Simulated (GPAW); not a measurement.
Runs of GPAW 26.7.0 on PbO (Litharge). The structure is tetragonal, space group P4/nmm (No. 129). Conventional cell: a = 3.990 Å, b = 3.990 Å, c = 5.010 Å, α = 90.00°, β = 90.00°, γ = 90.00°. Around Pb (site symmetry 4mm) lie 4 O at 2.33 Å. Around O (site symmetry -4m2) lie 4 Pb at 2.33 Å. 

```tsv
task	cell	k mesh	smearing	optimizer	fmax	max steps	convergence	target pressure	gap on the mesh (eV)	pressure (GPa)	largest force (eV/Å)
relaxation of cell and atoms	relaxed	4 × 4 × 4	fermi-dirac 0.05 eV	BFGS	0.02 eV/Å	60	density=1e-05 forces=0.0001	-	(a)	0.0	0.01
relaxation of cell and atoms	relaxed to 30 GPa	4 × 4 × 4	fermi-dirac 0.05 eV	BFGS	0.02 eV/Å	60	density=1e-05 forces=0.0001	30 GPa	0.11	30.0	-
relaxation of cell and atoms	relaxed to 10 GPa	4 × 4 × 4	fermi-dirac 0.05 eV	BFGS	0.02 eV/Å	60	density=1e-05 forces=0.0001	10 GPa	0.59	10.0	-
single point	as given	7 × 7 × 6	gaussian 0.05 eV	-	-	-	-	-	(b)	-4.3	0.67
relaxation of cell and atoms	relaxed to 5 GPa	4 × 4 × 4	fermi-dirac 0.05 eV	BFGS	0.02 eV/Å	60	density=1e-05 forces=0.0001	5 GPa	0.69	5.0	-
```

Alike in all rows: level LDA; potentials or basis the program's PAW data sets (release 1.2.1) made for this functional, pw; no spin polarisation; cutoff (eV) 800.

Question: Fill in the values left out.

Answer: (a) 1.01; (b) 1.36.

Caveats: spin-orbit coupling is left out, which as a rule narrows the gap of such compounds by several tenths of an eV; the real-space grid changes only in steps as the cell moves (some runs); an odd mesh through Γ misses points on the zone boundary, where band edges often lie (some runs).

A k mesh can miss the band edges, and the runs leave out spin-orbit coupling on Pb.

Runs at the PBE level aren't shown here.

Wall times with 4 atoms in the input: LDA single point, 1.9 min on one thread of Arm Neoverse V1; LDA cell relaxation (4 runs), 7.5 to 8.6 min each on one thread of Arm Neoverse V2. This isn't a like-for-like benchmark. The hosts were shared with other jobs, which can slow a run.
